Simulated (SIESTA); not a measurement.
CrTe2, a slab with vacuum:

```
Te Cr
1.0
     3.86326    0.00000    0.00000
    -1.93163    3.34568    0.00000
     0.00000    0.00000   24.27299
Te Cr
4 2
Cartesian
  0.0000 2.2305 7.5000
  1.9316 1.1152 10.5734
  0.0000 2.2305 13.6996
  1.9316 1.1152 16.7730
  0.0000 0.0000 9.0367
  0.0000 0.0000 15.2363
```

Base run:

- Program: SIESTA 5.4.2
- Functional: PBE
- Potentials or basis: PseudoDojo 0.4 standard (PBE files)
- Basis: DZP (energy shift 0.003 Ry; two zetas on semicore shells)
- Grid cutoff: 800 Ry
- Energy shift: 0.003 Ry
- k mesh: 8 × 8 × 1
- Occupations: fermi-dirac, width 0.05 eV
- Spin: collinear spin, ferromagnetic start
- Starting moments: [0.0, 3.0, 0.0, 0.0, 3.0, 0.0] μB
- Hubbard terms: Cr d U = 4 eV

Its results: band gap on the k mesh none (metal or under the smearing width); net moment 5.55 μB per cell; site moments Te -0.70, -0.67; Cr +4.15 μB; largest force 0.857 eV/Å.

**Question.** After a change of settings the same cell gave: band gap on the k mesh none (metal or under the smearing width); net moment 5.73 μB per cell; site moments Te -0.81, -0.77; Cr +4.45 μB; largest force 1.125 eV/Å. Which change was it?
A. hubbard terms from Cr d U = 4 eV to none
B. hubbard terms from Cr d U = 4 eV to Cr d U = 8 eV
C. hubbard terms from Cr d U = 4 eV to Cr d U = 6 eV

**Answer.** C.

Caveats: the basis of atomic orbitals isn't converged, which shifts pressures, moduli and gaps; only a ferromagnetic start was run, and an antiferromagnetic order may lie lower in energy; the U is typed as a test and isn't derived for this compound.

Not every run made on this cell is shown here.

Cost: 5 timed runs behind this (inputs of 6 atoms) took 4 to 10 min of wall time each (median 6.8 min), on one thread of Arm Neoverse V2. Launch command of the longest: `siesta < CrTe2.fdf > CrTe2.out 2>&1`. The hosts were shared with other jobs, which can slow a run.
